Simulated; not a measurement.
## CuSe2 squeezed and stretched

A database entry relaxed whole under r2SCAN (Pnnm):

```xyz
6
Lattice="5.0281 0.0000 0.0000 0.0000 6.1811 0.0000 0.0000 0.0000 3.7783" Properties=species:S:1:pos:R:3 pbc="T T T"
Cu    0.0000    0.0000    0.0000
Cu    2.5141    3.0905    1.8892
Se    4.0948    3.7951    0.0000
Se    0.9333    2.3859    0.0000
Se    1.5808    5.4765    1.8892
Se    3.4473    0.7046    1.8892
```

The cell was scaled uniformly, its shape held, and the atoms relaxed at each volume with plane-wave PAW DFT (r2SCAN, 500 eV, 7×6×9 Γ-centred mesh, fermi-dirac occupations of width 0.100 eV; no spin, no spin-orbit coupling). One row is withheld.

```
volume (Å³/atom)  energy over the lowest (meV/atom)  pressure (GPa)
          18.397                               18.1            5.34
          18.788                                  ?               ?
          19.180                                1.8            1.58
          19.571                                0.0            0.01
          19.963                                1.8           -1.37
          20.354                                6.8           -2.60
          20.745                               14.6           -3.68
```

Question: Fit the pressures of the other rows to the third-order Birch-Murnaghan form.

Answer: With f = [(V₀/V)^(2/3) − 1]/2 and P = 3B₀f(1 + 2f)^(5/2)[1 + 3(B₀′ − 4)f/2], least squares gives V₀ = 19.57 Å³ an atom, B₀ = 73.5 GPa and B₀′ = 5.1; the rows miss the fit by less than 0.01 GPa. The slope of the energies differs from these pressures by 0.05 GPa, since they are taken to zero smearing while pressures follow the free energy.

Question: What does the withheld row hold?

Answer: The fit gives 3.35 GPa at 18.788 Å³; the run gave 3.35 GPa and 7.6 meV an atom.

Caveats: the shape of the cell was held, so B₀ is an upper bound where the axes differ in stiffness; 0 K, fixed nuclei; the symmetry was kept, and this need not be the phase that is stable at 0 K; one mesh for all volumes; pressure is positive in compression.

Run times: 8 timed runs behind this (inputs of 6 atoms) took 46 to 78 s of wall time each (median 63 s), on 2 threads of AMD EPYC 9R45 (Zen 5). Launch command: `dft run input.yaml --threads 2 --pin off --max-ram 5632MiB --backend cpu --events-out ev --progress --plain --runs-dir out`. The hosts were shared, and the program was a development build.
